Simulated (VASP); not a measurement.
Crystal: TaSe2.

```
CELL_PARAMETERS angstrom
3.50985 0.00000 0.00000
-1.75492 3.03962 0.00000
0.00000 0.00000 6.59960
ATOMIC_POSITIONS crystal
Ta 0.00000 0.00000 0.00000
Se 0.66667 0.33333 0.75339
Se 0.33333 0.66667 0.24661
```

The cell is a database's computed one.

| Quantity | Value |
| --- | --- |
| Program | VASP 6.6.1 |
| Task | relaxation of cell and atoms |
| Functional | PBE |
| Dispersion | D3(BJ) |
| Potentials or basis | VASP PAW PBE potentials, release 64 (Ta_pv, Se) |
| Cutoff | 600 eV |
| k mesh | 12 × 12 × 6 |
| Occupations | methfessel-paxton, width 0.1 eV |
| Spin | no spin polarisation |

At the start: pressure -1.5 GPa; volume 23.47 Å³/atom.

Task: Where does the relaxation end?

Result: Over 23 steps the energy falls by 28.2 meV/atom and the volume is 21.02 Å³/atom (-10.4 %); space group P-3m1 (No. 164, to 0.05 Å).

Step by step:
| step | energy change (eV) | largest force (eV/Å) | pressure (GPa) | volume (Å³) |
| --- | --- | --- | --- | --- |
| 1 | 0.0000 | 0.3174 | -1.48 | 70.41 |
| 2 | -0.0229 | 0.4592 | 0.68 | 68.22 |
| 3 | -0.0236 | 0.4926 | 1.15 | 67.77 |
| 4 | -0.0358 | 0.1416 | -0.32 | 67.59 |
| 5 | -0.0360 | 0.0893 | -0.52 | 67.56 |
| 6 | -0.0425 | 0.0938 | -0.39 | 67.05 |
| 7 | -0.0596 | 0.1093 | 0.11 | 65.51 |
| 8 | -0.0765 | 0.1324 | 1.57 | 62.48 |
| 9 | -0.0812 | 0.0036 | 0.70 | 62.52 |
| 10 | -0.0822 | 0.1198 | -0.02 | 62.56 |
| 11 | -0.0822 | 0.1066 | 0.06 | 62.55 |
| 12 | -0.0833 | 0.0782 | 0.11 | 62.58 |
| 13 | -0.0844 | 0.0023 | 0.24 | 62.64 |
| 14 | -0.0845 | 0.0285 | 0.00 | 62.78 |
| 15 | -0.0845 | 0.0302 | -0.02 | 62.79 |
| 16 | -0.0845 | 0.0260 | -0.02 | 62.82 |
| 17 | -0.0846 | 0.0135 | -0.01 | 62.91 |
| 18 | -0.0846 | 0.0110 | 0.00 | 63.08 |
| 19 | -0.0847 | 0.0058 | -0.07 | 63.12 |
| 20 | -0.0847 | 0.0031 | -0.09 | 63.14 |
| 21 | -0.0847 | 0.0130 | 0.00 | 63.08 |
| 22 | -0.0847 | 0.0143 | 0.03 | 63.07 |
| 23 | -0.0847 | 0.0047 | 0.01 | 63.07 |

Final structure:
```cif
data_structure
_symmetry_space_group_name_H-M 'P 1'
_symmetry_Int_Tables_number 1
_cell_length_a 3.4398
_cell_length_b 3.4398
_cell_length_c 6.1548
_cell_angle_alpha 90.000
_cell_angle_beta 90.000
_cell_angle_gamma 120.000
_cell_volume 63.07
loop_
_atom_site_label
_atom_site_type_symbol
_atom_site_fract_x
_atom_site_fract_y
_atom_site_fract_z
_atom_site_occupancy
Ta1 Ta 0.00000 0.00000 0.00000 1
Se1 Se 0.66667 0.33333 0.72849 1
Se2 Se 0.33333 0.66667 0.27151 1
```

Cost: the PBE+D3(BJ) cell relaxation behind this (3 atoms in its input) took 12 min of wall time on one MPI rank of Intel Xeon Platinum 8559C (Emerald Rapids). The command was `mpirun -np 1 vasp_std > vasp.out`. The host was shared, so the time is rough.
